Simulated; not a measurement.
## How far is PAW off for CsCuO?

```yaml
crystal:
  lattice:
    - [2.94950, -5.11900, 0.00000]
    - [2.94950, 5.11900, 0.00000]
    - [0.00000, 0.00000, 5.08600]
  atoms:
    - { symbol: Cs, position: [0.67150, 0.32850, 0.75000] }
    - { symbol: Cs, position: [0.32850, 0.67150, 0.25000] }
    - { symbol: Cu, position: [0.00000, 0.00000, 0.50000] }
    - { symbol: Cu, position: [0.00000, 0.00000, 0.00000] }
    - { symbol: O, position: [0.12610, 0.87390, 0.75000] }
    - { symbol: O, position: [0.87390, 0.12610, 0.25000] }
```

Atoms are numbered in the order listed.

The cell is COD entry 1536958, as deposited and not checked against the literature; nothing was relaxed.

Spin–orbit coupling is left out, though it moves levels of the heavy atoms by tenths of an eV or more.

All numbers are computed: DFT, PBE, PAW with the program's default frozen-core files, scalar-relativistic; DFT, PBE, all-electron PAW with datasets made for the crystal, scalar-relativistic; DFT, PBE, all-electron LAPW, scalar-relativistic.

For PAW: a Γ-centred 6×6×6 k mesh, Fermi–Dirac smearing of 0.08 eV, cutoff 420 eV, no spin polarisation. The crystal-made all-electron datasets (AE datasets) take a cutoff of 540 eV at this cell. LAPW targets a basis error of 0.5 meV/atom. The runs share mesh, smearing and spin set-up. Plane-wave (PAW) pressures include the program's estimate of the Pulay term.

Stress and pressure are positive in compression.

Levels count from the top of the valence band.

```
                       quantity     PAW  AE datasets    LAPW
                 pressure (GPa)    1.99         2.00    2.00
                stress xx (GPa)    2.11         2.11    2.11
                stress yy (GPa)    2.07         2.09    2.08
                stress zz (GPa)    1.80         1.81    1.81
         force on Cs1, y (eV/Å)  -0.240       -0.240  -0.240
          force on O5, y (eV/Å)  -0.405       -0.410  -0.409
                  band gap (eV)   1.117        1.113   1.113
 highest filled level at Y (eV)  -0.125       -0.125  -0.125
   lowest empty level at Y (eV)   2.310        2.303   2.303
highest filled level at E0 (eV)  -0.955       -0.958  -0.958
  lowest empty level at E0 (eV)   2.575        2.569   2.570
 highest filled level at T (eV)  -0.748       -0.752  -0.752
   lowest empty level at T (eV)   2.884        2.881   2.881
```

Timing: 3 timed runs behind this (inputs of 6 atoms) took 60 s to 5.7 min of wall time each, on 2 threads (processor not recorded). The program was a development build.
